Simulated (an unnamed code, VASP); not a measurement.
TiCo3: VASP beside the unnamed code

```xyz
4
Lattice="3.6180 0.0000 0.0000 0.0000 3.6180 0.0000 0.0000 0.0000 3.6180" Properties=species:S:1:pos:R:3 pbc="T T T"
Co    1.8090    1.8090    0.0000
Co    1.8090    0.0000    1.8090
Co    0.0000    1.8090    1.8090
Ti    0.0000    0.0000    0.0000
```

Change from the starting cell: volume scaled by 1.04.

Alike in both runs: task single point; functional PBE; k mesh 8 × 8 × 8; occupations fermi-dirac, width 0.05 eV; collinear spin, ferromagnetic start.

|  | VASP | unnamed code |
| --- | --- | --- |
| version | VASP 6.6.1 | unnamed code |
| potentials or method | VASP PAW PBE potentials, release 64 (Co, Ti_sv) | unnamed-code PAW |
| plane-wave cutoff (eV) | 520 | 420 |
| valence electrons in the cell | 39 | 63 |

VASP gave:

```
gap on the k mesh at the Fermi level (eV)                     : none
pressure (GPa)                                                : -2.7
net moment per atom (μB)                                      : 0.66
size of the moment on the site where the two differ most (μB) : 0.44
```

**Question.** What did the unnamed code give for the same quantities?

**Answer.** gap on the k mesh at the Fermi level (eV): none; pressure (GPa): -2.1; net moment per atom (μB): 0.67; size of the moment on the site where the two differ most (μB): 0.40.

Site moments also hang on the region over which each program counts them. A gap of «none» marks a metal or a gap that the smearing closes. The two sets of potentials don't hold the same shells in valence.

Caveats: the starting moments weren't kept (unnamed code).

Cost of the runs:

|  | VASP | unnamed code |
| --- | --- | --- |
| wall time | not given | 6.7 s |
| run on | 1 core | 2 threads |
| processor | Intel Xeon 6975P-C (Granite Rapids) | Arm Neoverse V2 |
| launch command | `mpirun -np 1 vasp_std > vasp.out` | `dft run input.yaml --threads 2 --pin off --max-ram 5120MiB --backend cpu --events-out ev --progress --plain --runs-dir out` |

Each time is that of a single run on a shared host, so it is rough. A time includes anything else that the run computed. The unnamed code was a development build. These times show the scale of the cost.
